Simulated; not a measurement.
# HgTe (P1): convergence with smearing width

Aim: find how far smearing width must go before the results for HgTe settle, at PBE. This setting moves, with any that are tied to it; all else stays.

Program: an electronic-structure code. These are calculated values, not measurements. Logs are shortened: lines on timing, memory, paths and dates and some standing lists are left out, and cuts for length are marked.

### Step 1. The cell of the first run

The typed cell holds 2 atoms: a = 4.581 Å, b = 4.581 Å, c = 4.581 Å, α = 96.66°, β = 96.66°, γ = 140.19°.

The cell comes from a database or a generator and needn't be the stable form of this composition.

The cell isn't the ideal one: atoms moved at random, drawn with an rms of 0.05 Å.

### Step 2. With smearing width 0.3 eV

Input file input.yaml:

```yaml
crystal:
  lattice:
    - [-3.045603, 3.045603, 1.55941]
    - [3.045603, -3.045603, 1.55941]
    - [3.045603, 3.045603, -1.55941]
  atoms:
    - { symbol: Hg, position: [0.758644, 0.254325, 0.504302] }
    - { symbol: Te, position: [-0.004947, -0.003037, -0.001752] }
hamiltonian:
  xc: pbe
  pseudopotentials: { kind: nc, accuracy: standard }
kpoints:
  mp_grid: { grid: [7, 7, 5] }
scf:
  occupations: { method: fermi_dirac, width: 0.3 }
output:
  forces: true
  stress: true
  eigenvalues: true
```

Potentials or basis: PseudoDojo standard (PBE files).

Run with:

```bash
> dft run input.yaml --threads 2 --pin off --max-ram 5632MiB --backend cpu --events-out ev --progress --plain --runs-dir out
```

Wall time 27 s (2 threads of Arm Neoverse V1, shared host); peak memory 0.65 GiB.

Results:

| Property | Result |
| --- | --- |
| Free energy | -7385.4270 eV |
| Pressure | 0.2 GPa |
| Largest force | 0.064 eV/Å |
| Band gap on the k mesh | none (metal or under the smearing width) |

### Step 3. With smearing width 0.2 eV

Changes to input.yaml since step 2:

```diff
@@ -14,3 +14,3 @@
 scf:
-  occupations: { method: fermi_dirac, width: 0.3 }
+  occupations: { method: fermi_dirac, width: 0.2 }
 output:
```

Potentials or basis: PseudoDojo standard (PBE files).

Run with:

```bash
> dft run input.yaml --threads 2 --pin off --max-ram 5632MiB --backend cpu --events-out ev --progress --plain --runs-dir out
```

Run time: 26 s. Hardware: 2 threads of Arm Neoverse V1, shared host; peak memory 0.64 GiB.

What came out:

```yaml
Free_energy: -7385.3565 eV
Pressure: -0.1 GPa
Largest_force: 0.065 eV/Å
Band_gap_on_the_k_mesh: none (metal or under the smearing width)
```

### Step 4. With smearing width 0.15 eV

Changes to input.yaml since step 3:

```diff
@@ -14,3 +14,3 @@
 scf:
-  occupations: { method: fermi_dirac, width: 0.2 }
+  occupations: { method: fermi_dirac, width: 0.15 }
 output:
```

Run with:

```bash
> dft run input.yaml --threads 2 --pin off --max-ram 5632MiB --backend cpu --events-out ev --progress --plain --runs-dir out
```

It took 25 s on 2 threads of Arm Neoverse V1, shared host; peak memory 0.62 GiB.

Results:

| Item | Value |
| --- | --- |
| Free energy | -7385.3326 eV |
| Pressure | -0.2 GPa |
| Largest force | 0.067 eV/Å |
| Band gap on the k mesh | none (metal or under the smearing width) |

### Step 5. With smearing width 0.1 eV

Changes to input.yaml since step 4:

```diff
@@ -14,3 +14,3 @@
 scf:
-  occupations: { method: fermi_dirac, width: 0.15 }
+  occupations: { method: fermi_dirac, width: 0.1 }
 output:
```

Run with:

```bash
> dft run input.yaml --threads 2 --pin off --max-ram 5632MiB --backend cpu --events-out ev --progress --plain --runs-dir out
```

It took 25 s on 2 threads of Arm Neoverse V1, shared host; peak memory 0.64 GiB.

Results:

```
Free energy            : -7385.3154 eV
Pressure               : -0.2 GPa
Largest force          : 0.068 eV/Å
Band gap on the k mesh : none (metal or under the smearing width)
```

### Step 6. With smearing width 0.05 eV

Changes to input.yaml since step 5:

```diff
@@ -14,3 +14,3 @@
 scf:
-  occupations: { method: fermi_dirac, width: 0.1 }
+  occupations: { method: fermi_dirac, width: 0.05 }
 output:
```

Potentials or basis: PseudoDojo standard (PBE files).

Run with:

```bash
> dft run input.yaml --threads 2 --pin off --max-ram 5632MiB --backend cpu --events-out ev --progress --plain --runs-dir out
```

Wall time 24 s (2 threads of Arm Neoverse V1, shared host); peak memory 0.64 GiB.

Results (log left out):

| Quantity | Value |
| --- | --- |
| Free energy | -7385.3050 eV |
| Pressure | -0.3 GPa |
| Largest force | 0.069 eV/Å |
| Band gap on the k mesh | none (metal or under the smearing width) |

### Step 7. With smearing width 0.025 eV

Changes to input.yaml since step 6:

```diff
@@ -14,3 +14,3 @@
 scf:
-  occupations: { method: fermi_dirac, width: 0.05 }
+  occupations: { method: fermi_dirac, width: 0.025 }
 output:
```

Run with:

```bash
> dft run input.yaml --threads 2 --pin off --max-ram 5632MiB --backend cpu --events-out ev --progress --plain --runs-dir out
```

Run time: 24 s. Hardware: 2 threads of Arm Neoverse V1, shared host; peak memory 0.63 GiB.

It converged, with:

- Free energy: -7385.3025 eV
- Pressure: -0.3 GPa
- Largest force: 0.070 eV/Å
- Band gap on the k mesh: none (metal or under the smearing width)

### Step 8. With smearing width 0.01 eV

Changes to input.yaml since step 7:

```diff
@@ -14,3 +14,3 @@
 scf:
-  occupations: { method: fermi_dirac, width: 0.025 }
+  occupations: { method: fermi_dirac, width: 0.01 }
 output:
```

Run with:

```bash
> dft run input.yaml --threads 2 --pin off --max-ram 5632MiB --backend cpu --events-out ev --progress --plain --runs-dir out
```

Wall time 24 s (2 threads of Arm Neoverse V1, shared host); peak memory 0.62 GiB.

The run converged. Its results:

```yaml
Free_energy: -7385.3020 eV
Pressure: -0.3 GPa
Largest_force: 0.071 eV/Å
Band_gap_on_the_k_mesh: none (metal or under the smearing width)
```

### Step 9. With smearing width 0.005 eV

Changes to input.yaml since step 8:

```diff
@@ -14,3 +14,3 @@
 scf:
-  occupations: { method: fermi_dirac, width: 0.01 }
+  occupations: { method: fermi_dirac, width: 0.005 }
 output:
```

Potentials or basis: PseudoDojo standard (PBE files).

Run with:

```bash
> dft run input.yaml --threads 2 --pin off --max-ram 5632MiB --backend cpu --events-out ev --progress --plain --runs-dir out
```

Standard output:

```text
Warning: RAYON_NUM_THREADS=2 ignored (pool sized by the plan → 2); use --threads N
Engine: dft, aarch64-unknown-linux-gnu
Pseudopotentials: kind: nc
Pseudopotential: Hg, nc, valence charge 20, recommended cutoff 897.975746 eV (normal), Hg.nc.paw (PseudoDojo's, or run here from an input of PseudoDojo's; its table is named by hamiltonian.pseudopotentials.accuracy)
Pseudopotential: Te, nc, valence charge 16, recommended cutoff 1120 eV (normal), Te.nc.paw (PseudoDojo's, or run here from an input of PseudoDojo's; its table is named by hamiltonian.pseudopotentials.accuracy)
Functional definition: PBE
  parameter kappa = 0.804
  parameter beta = 0.06672455060314922
  exchange = pbe_x(kappa = kappa, mu = beta*pi^2/3)
  correlation = pbe_c(beta = beta)
Crystal: 2 atoms, lattice volume = 57.858 Å³
Basis set: ecut = 1120 eV, 4981 PW (Γ), exchange–correlation on 100×100×100 points (8 copies of the dense FFT grid, shifted against one another)
Bands: 22, of which v1, the nominal top of the filled ones, is band 18 counted from 1 (17 counted from 0)
Symmetry: 1 space group operations
Space group: P1 (ITA 1), of the structure as read, at distance tolerance 3.9e-5 Å
k-points: 123 of 245 (time reversal used)
Non-local potential: Hg, projectors of the file, l = 0: 2, l = 1: 2, l = 2: 2, l = 3: 1
Non-local potential: Te, projectors of the file, l = 0: 3, l = 1: 2, l = 2: 2, l = 3: 2
Initial density: superposition of atomic densities (chi_scale 0.1, normalization cell, long waves kept (reshape's long-wave potential 0.00 eV rms))
Initial wavefunctions: pseudopotential atomic-orbital guess
Functional: x = pbe(κ = 0.804, μ = 0.2195149727645171), c = pbe(β = 0.06672455060314922)
SCF iter   1: F=—  HF=-7385.335353 eV  |F-HF|=—  |Δ(HF+E_count)|=         —  Δρ=1.43e-2  dr2=1.49e-1  ethr=3.10e-3  ⟨swp⟩=6.6  Hψ=13274  notcnv=0
preconditioner: auto → none  [insulator: Δε(μ)=0.060 eV  Ē_g=9.902 eV  σ=0.005 eV  W_gap=0.99  n_scr=16 (ndim 8)  ℏωp=20.7 eV  f_vac=0.000  D(μ)=0.02/eV (n_scr^D=0)  ε∞_Penn≈5.4]
SCF iter   2: F=—  HF=-7385.305549 eV  |F-HF|=—  |Δ(HF+E_count)|=   2.98e-2  Δρ=8.64e-3  dr2=2.65e-2  ethr=4.13e-4  ⟨swp⟩=3.5  Hψ=6376  notcnv=0  defer=13
SCF iter   3: F=—  HF=-7385.302164 eV  |F-HF|=—  |Δ(HF+E_count)|=   3.38e-3  Δρ=3.00e-3  dr2=5.57e-3  ethr=7.36e-5  ⟨swp⟩=3.0  Hψ=5774  notcnv=0  defer=13
SCF iter   4: F=—  HF=-7385.301631 eV  |F-HF|=—  |Δ(HF+E_count)|=   5.33e-4  Δρ=7.20e-4  dr2=1.51e-4  ethr=1.55e-5  ⟨swp⟩=3.2  Hψ=5336  notcnv=0  defer=14
SCF iter   5: F=—  HF=-7385.301691 eV  |F-HF|=—  |Δ(HF+E_count)|=   5.95e-5  Δρ=1.82e-4  dr2=1.03e-5  ethr=4.20e-7  ⟨swp⟩=2.2  Hψ=5291  notcnv=0  defer=14
SCF iter   6: F=—  HF=-7385.302000 eV  |F-HF|=—  |Δ(HF+E_count)|=   3.09e-4  Δρ=3.66e-5  dr2=2.39e-7  ethr=2.87e-8  ⟨swp⟩=2.0  Hψ=3949  notcnv=0  defer=14
SCF iter   7: F=-7385.302000 eV  HF=-7385.302000 eV  |F-HF|=9.53e-9  |Δ(HF+E_count)|=   2.16e-7  Δρ=6.90e-6  dr2=1.49e-8  ethr=2.78e-10  ⟨swp⟩=8.4  Hψ=16195  notcnv=0
SCF 1 converged in 7 iterations: F = -7385.302000 eV  dr2 = 1.49e-8
SCF converged after 7 iterations
Free energy (F): -7385.302000 eV
Harris-Foulkes:  -7385.302000 eV  (|F-HF|=9.53e-9)
Internal energy: -7385.301998 eV  (E = F + TS)
E sigma→0 (E₀):  -7385.301999 eV
Entropy (-TS):   -0.000002 eV (-0.001 meV/atom)
Fermi energy:    11.368078 eV
--- Per-component energies (eV) ---
  E_band       = -680.693336
  E_kinetic    = 2844.383655
  E_local      = -5685.075500  (includes V_loc(G=0)·N_el)
  E_nonlocal   = -635.456535
  E_hartree    = 1877.859012
  E_xc         = -1418.857073
  E_vxc        = -960.266161  (∫ρ·V_xc dr)
  E_ewald      = -4368.155557
  E_smearing   = -0.000002  (= −TS)
  E_closure    = 0.000000  (closes the sum)
  Σ components = -7385.302000   (vs F -7385.302000, Δ=0.00e0)
--- Forces (eV/Å), atoms counted from 1 ---
  atom   1  Hg     0.00011422    -0.07078409    -0.00471421
  atom   2  Te    -0.00011400     0.07078443     0.00471403
  max |Σ_I F_I| component: 3.42e-7 eV/Å
--- Stress (GPa, compression-positive) ---
        0.558580       0.094904       0.054431
        0.094904       0.657377       0.024456
        0.054431       0.024456      -2.042560
  P = ⅓ Tr σ = -0.2755 GPa (-2.755 kbar)
--- Band table (eV; the first three rows and the last of 123) ---
  k-point 0: bands = ["-103.5641", "-51.8909", "-51.8783", "-51.8771", "-26.0386", "-25.9582", "-25.9540", "-25.8652", "-25.8613", "-1.3437", "3.8892", "4.5736", "4.6498", "5.0857", "5.0872", "7.7772", "8.7134", "8.7267", "14.5018", "15.8532", "18.1012", "18.1190"]
  k-point 1: bands = ["-103.5641", "-51.8909", "-51.8783", "-51.8771", "-26.0386", "-25.9581", "-25.9540", "-25.8650", "-25.8613", "-1.1921", "3.8799", "4.5220", "4.5701", "5.0831", "5.1079", "6.2309", "9.1634", "10.3659", "14.3898", "15.6472", "16.5225", "17.6866"]
  k-point 2: bands = ["-103.5641", "-51.8909", "-51.8783", "-51.8771", "-26.0385", "-25.9580", "-25.9541", "-25.8646", "-25.8613", "-0.9066", "3.8421", "4.3227", "4.3571", "5.0935", "5.1350", "5.2703", "10.0492", "12.0551", "13.8658", "14.1190", "14.8080", "19.8793"]
  k-point 122: bands = ["-103.5637", "-51.9082", "-51.8770", "-51.8758", "-25.9894", "-25.9714", "-25.9672", "-25.8635", "-25.8601", "-0.0267", "4.4938", "4.5670", "4.6691", "4.7965", "4.8140", "6.7179", "9.0284", "10.2289", "12.1190", "15.3193", "15.8431", "17.2744"]
```

Run time: 24 s. Hardware: 2 threads of Arm Neoverse V1, shared host; peak memory 0.62 GiB.

Results:

```yaml
Free_energy: -7385.3020 eV
Pressure: -0.3 GPa
Largest_force: 0.071 eV/Å
```

### Step 10. The series at a glance

```csv
smearing width,"energy less the tightest run, at zero smearing (meV/atom)",pressure (GPa),largest force (eV/Å),SCF cycles,CPU time (s),peak memory (GiB)
0.3 eV,2.63,0.16,0.064,7,54,0.65
0.2 eV,0.24,-0.12,0.065,7,52,0.64
0.15 eV,0.05,-0.20,0.067,7,49,0.62
0.1 eV,0.20,-0.25,0.068,7,49,0.64
0.05 eV,0.24,-0.29,0.069,7,49,0.64
0.025 eV,0.10,-0.29,0.070,7,48,0.63
0.01 eV,0.01,-0.28,0.071,7,48,0.62
0.005 eV,0.00,-0.28,0.071,7,48,0.62
```

Against the tightest run, the energy stays within 1 meV/atom from 0.2 eV on; the pressure stays within 0.1 GPa from 0.15 eV on; the largest force stays within 0.005 eV/Å from 0.15 eV on. Narrower smearing needs a denser k mesh, so at a fixed mesh the narrowest width isn't the most accurate. The tightest run that finished is the yardstick and may itself not be fully converged.
